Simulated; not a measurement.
**K3ZnPCO7 — ³⁹K NMR of the central transition**

Cell: a computed structure from the Materials Project (it need not be an observed phase).

Space group P2_1/m (No. 11); a = 5.6063, b = 7.0120, c = 9.6822 Å, β = 90.63°.

```
site  Wyckoff  site symmetry       x       y       z
  K1       2e              m  0.2375  0.2500  0.9221
  K2       4f              1  0.7414  0.0111  0.7279
  Zn       2e              m  0.2260  0.7500  0.6352
   P       2e              m  0.2814  0.2500  0.5741
   C       2e              m  0.2594  0.7500  0.9128
 O13       2e              m  0.7362  0.2500  0.9532
 O14       2e              m  0.0577  0.7500  0.8440
 O15       2e              m  0.4564  0.7500  0.8421
 O16       4f              1  0.2406  0.0701  0.6660
 O18       2e              m  0.5473  0.2500  0.5244
 O19       2e              m  0.8877  0.7500  0.5541
```

One atom of each set is listed.

Computed with an electronic-structure code: DFT, PBE, plane waves and PAW, scalar-relativistic, 420 eV cutoff, Γ-centred 4×3×3 k-points, Fermi–Dirac smearing 0.02 eV.

³⁹K has I = 3/2 and Q = 60.30 mb (Pyykkö 2018); at 28.2 T its Larmor frequency is ν₀ = 56.1 MHz. Only the quadrupole interaction is simulated: positions count from each site's isotropic chemical shift, and J coupling is left out, as are shift anisotropy and dipolar coupling, which fast spinning averages.

(1) What does the ³⁹K spectrum (fast magic-angle spinning) show for each site?

Answers

(1) 

| site | first shell | C_Q (MHz) | η | P_Q (MHz) | δ_QIS (ppm) | breadth (kHz) |
| --- | --- | --- | --- | --- | --- | --- |
| K1 | 6 O at 2.78–2.84 Å | 5.22 | 0.37 | 5.34 | -226 | 29.3 |
| K2 | 7 O at 2.62–2.90 Å | 2.09 | 0.83 | 2.31 | -42.5 | 5.38 |

δ_QIS = −(ν_Q²/30ν₀²)[I(I+1) − 3/4](1 + η²/3) × 10⁶ ppm with ν_Q = 3|C_Q|/[2I(2I−1)]; it falls as 1/B₀² in ppm, and the breadth as 1/B₀ in kHz.

The broadest static pattern spans 84 kHz. The table holds for spinning faster than that; slower spinning leaves sidebands.

The largest force is 0.4 eV/Å, so the atoms aren't at the calculated equilibrium and relaxing them would move these values.

The run behind this (26 atoms in its input) took 81 s of wall time on one thread of Arm Neoverse V1. Command: `dft run input.yaml --threads 1 --pin off --max-ram 2560MiB --backend cpu --events-out ev --progress --plain --runs-dir out`. The host was shared, and the program was a development build.
